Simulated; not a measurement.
The cell is COD entry 1509139, as deposited and not checked against the literature; nothing was relaxed.

Input and log of a run on Ra: DFT, PBE, all-electron PAW with datasets made for the crystal, scalar-relativistic.

```yaml
crystal:
  lattice:
    - [-2.574, 2.574, 2.574]
    - [2.574, -2.574, 2.574]
    - [2.574, 2.574, -2.574]
  atoms:
    - { symbol: Ra, position: [0.0, 0.0, 0.0] }
kpoints:
  mp_grid: { grid: [11, 11, 11] }
  band_path:
    path:
      - [0.0, 0.0, 0.0]
      - [0.5, -0.5, 0.5]
      - [0.0, 0.0, 0.5]
      - [0.0, 0.0, 0.0]
      - [0.25, 0.25, 0.25]
      - [0.5, -0.5, 0.5]
      - [0.25, 0.25, 0.25]
      - [0.0, 0.0, 0.5]
    npoints: 8
scf:
  occupations: { method: fermi_dirac, width: 0.03 }
hamiltonian:
  xc: pbe
  pseudopotentials: { kind: all_electron, datasets: crystal }
output:
  forces: true
  stress: true
  eigenvalues: true
  efg: { contact_densities: true }
```

Output:

```
hamiltonian.pseudopotentials.datasets: crystal makes datasets for this crystal and solves the spheres of its atoms anew in each pass: cutoff 200.0 eV, the density's 800.0 eV; for an error of 0.50 meV an atom under PBE, 0.5 meV for the cell; an energy difference from a run of another recipe may be off by several times the error for the cell, under r2SCAN by more, where some 0.1 meV an atom stays at smaller errors; Ra in spheres of 1.376 Å, 10 of its electrons in bands
Ra: output.efg is read without spin–orbit coupling, which moves field gradients at and beside such atoms by some per cent and up to a factor of two; PAW files take it under magnetization.noncollinear and magnetization.spin_orbit
Engine: dft
Pseudopotentials: kind: all_electron
Pseudopotential: Ra, paw, valence charge 10, recommended cutoff 200 eV (normal), Koelling and Harmon's equation, gaussian nucleus
Functional definition: PBE
  parameter kappa = 0.804
  parameter beta = 0.06672455060314922
  exchange = pbe_x(kappa = kappa, mu = beta*pi^2/3)
  correlation = pbe_c(beta = beta)
Crystal: 1 atoms, lattice volume = 68.216 Å³
Basis set: ecut = 200 eV, 429 PW (Γ), exchange–correlation on 48×48×48 points (8 copies of the dense FFT grid, shifted against one another)
Bands: 9, of which v1, the nominal top of the filled ones, is band 5 counted from 1 (4 counted from 0)
Symmetry: 48 space group operations
Space group: Im-3m (ITA 229), of the structure as read, at distance tolerance 4.1e-5 Å
k-points: 56 of 1331
Non-local potential: Ra, projectors of the file, l = 0: 2, l = 1: 1, l = 3: 2
PAW form: soft (Blöchl's): semilocal exchange-correlation on the pseudo side does not see the compensation charge
PAW one-centre angular grid: Ra, 194 points (default); XC on its mesh's 1801 points in the sphere
Initial density: superposition of atomic densities (neutral atoms: chi_scale 0, normalization atom)
Initial wavefunctions: pseudopotential atomic-orbital guess
Functional: x = pbe(κ = 0.804, μ = 0.2195149727645171), c = pbe(β = 0.06672455060314922)
iter 1 solved again at ethr=6.36e-4 eV; its pass at ethr=1.00e-1 eV (dr2=6.36e-2 eV) is discarded
SCF iter   1: F=—  HF=-679279.443703 eV  |F-HF|=—  |Δ(HF+E_count)|=         —  Δρ=9.74e-3  dr2=6.30e-2  ethr=6.36e-4  ⟨swp⟩=11.2  Hψ=5672  notcnv=0
preconditioner: auto → Kerker (q_TF=auto, 1.981 Å⁻¹)  [metal: Δε(μ)=0.045 eV  Ē_g=3.127 eV  σ=0.030 eV  W_gap=0.36  n_scr=12 (ndim 8)  ℏωp=6.4 eV  f_vac=0.001  D(μ)=0.80/eV (n_scr^D=0)]
SCF iter   2: F=—  HF=-679279.435883 eV  |F-HF|=—  |Δ(HF+E_count)|=   7.82e-3  Δρ=5.54e-3  dr2=2.64e-2  ethr=6.30e-4  ⟨swp⟩=2.0  Hψ=1004  notcnv=0
iter 3 solved again at ethr=1.62e-5 eV; its pass at ethr=2.64e-4 eV (dr2=1.62e-3 eV) is discarded
SCF iter   3: F=—  HF=-679279.425462 eV  |F-HF|=—  |Δ(HF+E_count)|=   1.04e-2  Δρ=9.71e-4  dr2=1.39e-3  ethr=1.62e-5  ⟨swp⟩=2.1  Hψ=5056  notcnv=0  defer=2
eigensolver tolerance schedule: the retry pair's looser diagonalisation over-reported the residual by 0.16 of it (diagonalisation noise at 0.18 of the residual, at the tolerance the schedule requests for it); recorded, not acted on — ethr = c·dr2/N_el stays at c = 1.0e-1
SCF iter   4: F=—  HF=-679279.425398 eV  |F-HF|=—  |Δ(HF+E_count)|=   6.46e-5  Δρ=5.39e-4  dr2=5.20e-4  ethr=1.39e-5  ⟨swp⟩=2.2  Hψ=952  notcnv=0  defer=6
SCF iter   5: F=—  HF=-679279.425309 eV  |F-HF|=—  |Δ(HF+E_count)|=   8.88e-5  Δρ=1.03e-4  dr2=1.62e-5  ethr=5.20e-6  ⟨swp⟩=3.6  Hψ=1187  notcnv=0  defer=5
SCF iter   6: F=—  HF=-679279.425334 eV  |F-HF|=—  |Δ(HF+E_count)|=   2.56e-5  Δρ=9.39e-5  dr2=6.58e-6  ethr=1.62e-7  ⟨swp⟩=2.8  Hψ=3365  notcnv=0  defer=2
SCF iter   7: F=—  HF=-679279.425333 eV  |F-HF|=—  |Δ(HF+E_count)|=   1.83e-6  Δρ=1.71e-5  dr2=2.54e-7  ethr=6.58e-8  ⟨swp⟩=2.0  Hψ=796  notcnv=0  defer=2
SCF iter   8: F=-679279.425333 eV  HF=-679279.425333 eV  |F-HF|=1.34e-8  |Δ(HF+E_count)|=   1.77e-8  Δρ=5.63e-6  dr2=2.27e-8  ethr=2.54e-9  ⟨swp⟩=4.2  Hψ=1353  notcnv=0  defer=2
1 of the run's printed levels, from -21.79 eV on, may lie off, as they stand: their residual norms reach 0.0011 eV (residual_norms_ev in the JSON report holds each one's)
SCF 1 converged in 8 iterations: F = -679279.425333 eV  dr2 = 2.27e-8
  Residual-converged pass: ⟨swp⟩=6.1  Hψ=1749  notcnv=0  max |occ|·‖R‖ = 3.6e-6 eV (tolerance 3.7e-6 eV)  dr2=2.35e-8  dr2_onsite=2.64e-8  max |Δocc| = 4.1e-10
  greatest PAW one-centre occupation: 0.952 electrons in one spin orbital (limit 2), on the Ra atom at site 0 (counted from 0), in its partial waves of l = 0
NSCF: frozen V_eff on 57 k-points
SCF converged after 8 iterations
Free energy (F): -679279.425333 eV
Harris-Foulkes:  -679279.425333 eV  (|F-HF|=1.34e-8)
Internal energy: -679279.423139 eV  (E = F + TS)
E sigma→0 (E₀):  -679279.424236 eV
Entropy (-TS):   -0.002193 eV (-2.193 meV/atom)
Past the cutoff: the bands carry plane waves up to 1.75 times it, of which those up to 1.5 times it add -0.000146 eV an atom, each by itself; the spheres take 0.000039 eV an atom off the energy for waves past 1.75 times it
By the cutoff:   a pressure is off by up to 0.004 GPa (1.2 times the spheres' own share and the shells' term, over an atom's volume, and 0.004 GPa: a bound that held against runs at twice the plane waves)
Past the cutoffs: a stress includes 0.0001 GPa for waves and charges beyond them, in addition to the slope of what the spheres take
In the spheres:  the bands' charges fall short by 7.3e-8 e at most (sound up to 1e-3)
Fermi energy:    9.017203 eV
--- Per-component energies (eV) ---
  The terms above E_closure are by the made datasets' own strengths, without shells solved beside the bands.
--- Forces (eV/Å), atoms counted from 1 ---
  atom   1  Ra    -0.00000000     0.00000000    -0.00000000
  max |Σ_I F_I| component: 3.75e-32 eV/Å
--- Stress (GPa, compression-positive) ---
        0.271083      -0.000000      -0.000000
       -0.000000       0.271083       0.000000
       -0.000000       0.000000       0.271083
  P = ⅓ Tr σ = 0.2711 GPa (2.711 kbar)
--- PAW observables at the nuclei: V_zz in 10²¹ V/m², potentials from the cell's mean, atoms counted from 1 ---
  atom   1  Ra V_zz =    +0.000000   η = 0.0000   by run symmetry: forbidden
            electrostatic potential = -19645.458278 V   contact ρ = 26500011.105526 e/Å³
--- Band table (eV; the first three rows and the last of 56) ---
  k-point 0: bands = ["-21.8178", "-3.3201", "-3.3201", "-3.3201", "5.8521", "11.1381", "11.1381"]
  k-point 1: bands = ["-21.8155", "-3.3734", "-3.3359", "-3.3205", "6.0255", "10.9683", "11.0135"]
  k-point 2: bands = ["-21.8092", "-3.5108", "-3.3777", "-3.3216", "6.5003", "10.5927", "10.6128"]
  k-point 55: bands = ["-21.7666", "-3.7353", "-3.7256", "-3.7256", "8.5558", "8.5752", "12.7189"]
```

The run behind this needed 17 s of wall time on one thread (processor not recorded). The program was a development build.
